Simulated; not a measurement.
NbPd2: equation of state with r2SCAN

Crystal: NbPd2.

```xyz
3
Lattice="-1.4176 1.9723 4.2205 1.4176 -1.9723 4.2205 1.4176 1.9723 -4.2205" Properties=species:S:1:pos:R:3 pbc="T T T"
Pd    0.0000    0.0000    2.8144
Pd    0.0000    0.0000    5.6265
Nb    0.0000    0.0000    0.0000
```

The cell comes from a database or a generator and needn't be the stable form of this composition.

```yaml
Program: an electronic-structure code
Task: equation of state
Functional: r2SCAN
Potentials_or_basis: built-in PAW
Cutoff: 500 eV
Density_cutoff: 2000 eV
k_mesh: 11 × 11 × 11
Occupations: fermi-dirac, width 0.05 eV
Spin: no spin polarisation
```

```yaml
Equilibrium_volume: 15.58 Å³/atom
Bulk_modulus_at_fixed_shape_and_positions: 211 GPa
Pressure_derivative_of_the_bulk_modulus: 4.9
```

Energy against volume, from the lowest point:
| volume (Å³/atom) | energy (meV/atom) |
| --- | --- |
| 14.790 | 28.02 |
| 15.104 | 9.04 |
| 15.419 | 0.07 |
| 15.734 | 0.00 |
| 16.048 | 7.84 |
| 16.363 | 22.70 |
| 16.678 | 43.78 |

All runs of the series together: 110 s on 2 threads of Intel(R) Xeon(R) Platinum 8375C CPU @ 2.90GHz (Ice Lake), with other jobs on the host.

Caveat: the cell was scaled at fixed shape and fractional positions, which overstates the stiffness of a crystal with free parameters, most of all of layers and chains; the PAW data sets were made with another functional, which shifts forces and pressure a little.
